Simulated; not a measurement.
# Vacancy hop by nudged elastic band: KRuO4

Run with:

```bash
dft run input.yaml --threads 4 --pin off --max-ram 8192MiB --backend cpu --events-out ev --progress --plain --runs-dir out
```

Input:

```yaml
crystal:
  lattice:
    - [-2.81459276, 2.81459276, 6.51887584]
    - [2.81459276, -2.81459276, 6.51887584]
    - [5.62918552, 5.62918552, -13.03775168]
  atoms:
    - { symbol: Ru, position: [0.00407687, 0.00422958, 0.00319903] }
    - { symbol: Ru, position: [0.75129565, 0.25268515, 0.25009533] }
    - { symbol: K, position: [0.50469568, 0.50012818, 0.00051859] }
    - { symbol: K, position: [0.24737342, 0.75370114, 0.25217351] }
    - { symbol: O, position: [0.20089205, 0.31279208, 0.18267244] }
    - { symbol: O, position: [0.07020356, 0.20247137, 0.31453586] }
    - { symbol: O, position: [0.96329798, 0.83183903, 0.32579183] }
    - { symbol: O, position: [0.57987903, 0.44601857, 0.1875236] }
    - { symbol: O, position: [0.56022673, 0.92824802, 0.066349] }
    - { symbol: O, position: [0.67896114, 0.04371123, 0.43520718] }
    - { symbol: O, position: [0.79727068, 0.42096484, 0.4313661] }
    - { symbol: O, position: [0.16727544, 0.80656418, 0.06031857] }
    - { symbol: Ru, position: [0.00100026, -0.00424793, 0.49849941] }
    - { symbol: Ru, position: [0.74889371, 0.25032289, 0.75047697] }
    - { symbol: K, position: [0.49656187, 0.50216196, 0.50077892] }
    - { symbol: O, position: [0.18862501, 0.31339067, 0.67870461] }
    - { symbol: O, position: [0.06968806, 0.21324382, 0.8161498] }
    - { symbol: O, position: [0.95831326, 0.82012305, 0.81819134] }
    - { symbol: O, position: [0.58195458, 0.44062987, 0.68889698] }
    - { symbol: O, position: [0.55809493, 0.93529395, 0.56605204] }
    - { symbol: O, position: [0.6842591, 0.0378279, 0.93451377] }
    - { symbol: O, position: [0.79206103, 0.41854109, 0.92850982] }
    - { symbol: O, position: [0.17090144, 0.81019033, 0.5641754] }
kpoints:
  mp_grid: { grid: [3, 3, 2] }
magnetization:
  spin_polarized: false
scf:
  occupations: { method: fermi_dirac, width: 0.1 }
hamiltonian:
  pseudopotentials: { kind: paw }
  xc: lda
basis:
  ecutwfc: 420
neb:
  images: 3
  relax_end_points: true
  climbing: true
  f_tol: 0.1
  max_iterations: 40
  order_check: false
  final_atoms:
    - { symbol: Ru, position: [0.00407687, 0.00422958, 0.00319903] }
    - { symbol: Ru, position: [0.75129565, 0.25268515, 0.25009533] }
    - { symbol: K, position: [0.50469568, 0.50012818, 0.00051859] }
    - { symbol: K, position: [0.24737342, 0.75370114, 0.25217351] }
    - { symbol: O, position: [0.20089205, 0.31279208, 0.18267244] }
    - { symbol: O, position: [0.07020356, 0.20247137, 0.31453586] }
    - { symbol: O, position: [0.96329798, 0.83183903, 0.32579183] }
    - { symbol: O, position: [0.57987903, 0.44601857, 0.1875236] }
    - { symbol: O, position: [0.56022673, 0.92824802, 0.066349] }
    - { symbol: O, position: [0.67896114, 0.04371123, 0.43520718] }
    - { symbol: O, position: [0.79727068, 0.42096484, 0.4313661] }
    - { symbol: O, position: [0.16727544, 0.80656418, 0.06031857] }
    - { symbol: Ru, position: [0.00100026, -0.00424793, 0.49849941] }
    - { symbol: Ru, position: [0.74889371, 0.25032289, 0.75047697] }
    - { symbol: K, position: [0.25323047, 0.74653713, 0.75182021] }
    - { symbol: O, position: [0.18862501, 0.31339067, 0.67870461] }
    - { symbol: O, position: [0.06968806, 0.21324382, 0.8161498] }
    - { symbol: O, position: [0.95831326, 0.82012305, 0.81819134] }
    - { symbol: O, position: [0.58195458, 0.44062987, 0.68889698] }
    - { symbol: O, position: [0.55809493, 0.93529395, 0.56605204] }
    - { symbol: O, position: [0.6842591, 0.0378279, 0.93451377] }
    - { symbol: O, position: [0.79206103, 0.41854109, 0.92850982] }
    - { symbol: O, position: [0.17090144, 0.81019033, 0.5641754] }
```

Origin of the cell: a database entry, scaled a little.

The cell is 1×1×2 cells of KRuO4 with one K taken out; atom 15 (K) hops into the empty site, 4.29 Å away before the end points are relaxed. All atoms were shaken by about 0.02 Å first.

Output (shortened):

```
SCF iter   1: F=—  HF=-36384.512651 eV  Δρ=1.35e-2  dr2=7.83e-1  defer=1
SCF iter   2: F=—  HF=-36384.368386 eV  Δρ=5.70e-3  dr2=5.01e-2  defer=10
SCF iter   3: F=—  HF=-36384.360680 eV  Δρ=2.52e-3  dr2=2.83e-2  defer=10
[… 4 lines left out …]
SCF iter   8: F=—  HF=-36384.357306 eV  Δρ=1.73e-5  dr2=1.07e-6  defer=10
SCF iter   9: F=—  HF=-36384.357306 eV  Δρ=8.56e-6  dr2=3.54e-7  defer=10
SCF iter  10: F=-36384.357306 eV  HF=-36384.357306 eV  Δρ=4.26e-6  dr2=8.49e-8
NEB iter   1: max|band force component| = 5.180e0 eV/Å  barrier→ = 3.4837 eV  barrier← = 3.4837 eV  Δτ_max = 0.1999 Å  (61 SCF iters)
NEB iter   2: max|band force component| = 2.553e0 eV/Å  barrier→ = 1.5059 eV  barrier← = 1.5059 eV  Δτ_max = 0.1477 Å  (33 SCF iters)
NEB iter   3: max|band force component| = 1.181e0 eV/Å  barrier→ = 0.8942 eV  barrier← = 0.8942 eV  Δτ_max = 0.1597 Å  (30 SCF iters)
NEB iter   4: max|band force component| = 4.620e-1 eV/Å  barrier→ = 0.6777 eV  barrier← = 0.6777 eV  CI = image 2  Δτ_max = 0.1333 Å  (30 SCF iters)
NEB iter   5: max|band force component| = 1.014e-1 eV/Å  barrier→ = 0.6183 eV  barrier← = 0.6183 eV  CI = image 2  Δτ_max = 0.1191 Å  (30 SCF iters)
NEB iter   6: max|band force component| = 1.612e-1 eV/Å  barrier→ = 0.5912 eV  barrier← = 0.5912 eV  CI = image 2  Δτ_max = 0.0546 Å  (30 SCF iters)
NEB iter   7: max|band force component| = 7.523e-2 eV/Å  barrier→ = 0.5849 eV  barrier← = 0.5849 eV  CI = image 2  Δτ_max = 0.0589 Å  (25 SCF iters)
NEB iter   8: max|band force component| = 8.513e-2 eV/Å  barrier→ = 0.5816 eV  barrier← = 0.5816 eV  CI = image 2  Δτ_max = 0.0000 Å  (9 SCF iters)
--- NEB band (5 images, 8 band iterations, 248 SCF iterations, 104 more in tests of the images' electronic states and relaxations of end points) ---
  forward barrier  = 0.581628 eV
  backward barrier = 0.581638 eV
  lagrangian_above_aufbau_ev (what the smearing adds, to first order; not taken off the barriers): saddle image -0.357386 eV, end points -0.354188 and -0.354269 eV
  climbing image's point = of an order that was not read
  energies are F+E_penalty+E_count in eV, relative to image 0
  image     s (Å)  Δ vs image 0  max|band force component| (eV/Å)
      0    0.0000      0.000000                                 —
      1    1.4840      0.235386                          8.412e-2
  *   2    2.9928      0.581628                          3.341e-2
      3    4.5008      0.235581                          8.513e-2
      4    5.9837     -0.000010                                 —
```

The converged band:

```tsv
image	path over all atoms (Å)	ΔF (eV)	K x	y	z (Å)
0	0.00	0.000	2.86	2.92	0.03
1	1.48	0.235	3.42	2.85	-0.53
2	2.99	0.582	4.22	2.82	-1.63
3	4.50	0.236	5.02	2.79	-2.73
4	5.98	0.000	5.57	2.72	-3.29
```

Highest image (2), forces in eV/Å:

```xyz
23
Lattice="-2.815 2.815 6.519 2.815 -2.815 6.519 5.629 5.629 -13.038" Properties=species:S:1:pos:R:3:forces:R:3 pbc="T T T" image=2
Ru    0.011    0.151    0.045   -0.033   -0.001    0.003
Ru   -0.018    2.677    3.218    0.033    0.001   -0.002
K    -0.098   -0.054    6.553    0.004   -0.003    0.001
K     2.905    0.067    3.229   -0.004    0.003   -0.001
O     1.243    0.729    1.070    0.020    0.003    0.014
O     2.175    1.119   -2.304    0.000   -0.002   -0.001
O     1.713    1.882    7.592   -0.005   -0.006   -0.005
O     0.601    1.389    4.166   -0.007    0.011   -0.002
O     1.564   -0.716    8.712   -0.020   -0.003   -0.014
O     0.901    3.820   -0.714   -0.012   -0.006   -0.004
O     1.244    3.341    2.297   -0.005    0.000    0.002
O     2.206   -1.376    5.616    0.007   -0.011    0.002
Ru    3.023    2.357   -6.459    0.019   -0.005    0.003
Ru    2.599    6.099   -3.316   -0.019    0.005   -0.003
K     4.218    2.821   -1.628    0.000    0.000    0.000
O     4.186    3.260   -5.597   -0.010    0.005   -0.007
O     4.721    4.636   -9.060    0.012    0.006    0.004
O     4.377    5.116    0.966    0.005    0.000   -0.002
O     3.239    5.093   -2.088   -0.001   -0.017    0.002
O     4.250    2.382    2.342    0.010   -0.005    0.007
O     3.447    7.337   -7.471    0.000    0.002    0.001
O     3.908    6.575   -4.329    0.006    0.006    0.005
O     5.197    0.549   -1.168    0.001    0.018   -0.002
```

Barrier of this path: 0.58 eV forwards, 0.58 eV backwards, after 8 band iterations.

Caveats: no moments, though an odd count or open d shells may carry them; the k mesh is coarse if the cell is a metal; a small cell with a neutral vacancy and no spin, whose shape can make like sites unlike; the cell is held at a rescaled volume, and strain moves barriers; the hop was drawn among near neighbours and need not be the easiest path; few images and a loose tolerance, and neither the top nor the ends were tested for their order.

It ran for 8.7 min on 4 threads of Intel(R) Xeon(R) Platinum 8375C CPU @ 2.90GHz (Ice Lake), with other jobs on the host, peak memory 2.2 GiB, from the program's own first density.
